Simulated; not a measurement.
Input and command of a calculation (plane waves; scalar-relativistic PAW potentials unless the input names others):

```yaml
crystal:
  lattice:
    - [2.4151439873, -2.7273517336, 0.0]
    - [2.4151439873, 2.7273517336, 0.0]
    - [-0.4922496689, 0.0, 3.0525058694]
  atoms:
    - { symbol: Li, position: [0.262752, 0.737248, 0.5], spin: 2.0 }
    - { symbol: H, position: [0.901683, 0.098317, 0.0] }
    - { symbol: F, position: [0.123141, 0.283474, 0.89062] }
    - { symbol: F, position: [0.716526, 0.876859, 0.10938] }
basis:
  ecutwfc: 420
kpoints:
  mp_grid: { grid: [6, 6, 8] }
hamiltonian:
  xc: pbe
scf:
  occupations: { method: gaussian, width: 0.02 }
  max_iter: 80
output:
  forces: true
  eigenvalues: true
  stress: true
```

```bash
dft run input.yaml --threads 1 --pin off --max-ram 1331MiB --backend cpu --events-out ev --progress --plain --runs-dir out
```

Problem. What is wrong with this input?

Solution. The program refuses it, because of a moment without spin polarisation (crystal.atoms[0].spin: not typed → 2.0). Without that key it is accepted.

Abridged log:
```
Error: inconsistent input (magnetization.spin_polarized): false but per-atom `spin:`, `per_species`, `initial_magnetization`, `magnetic_field`, or `spin_locking` is set
```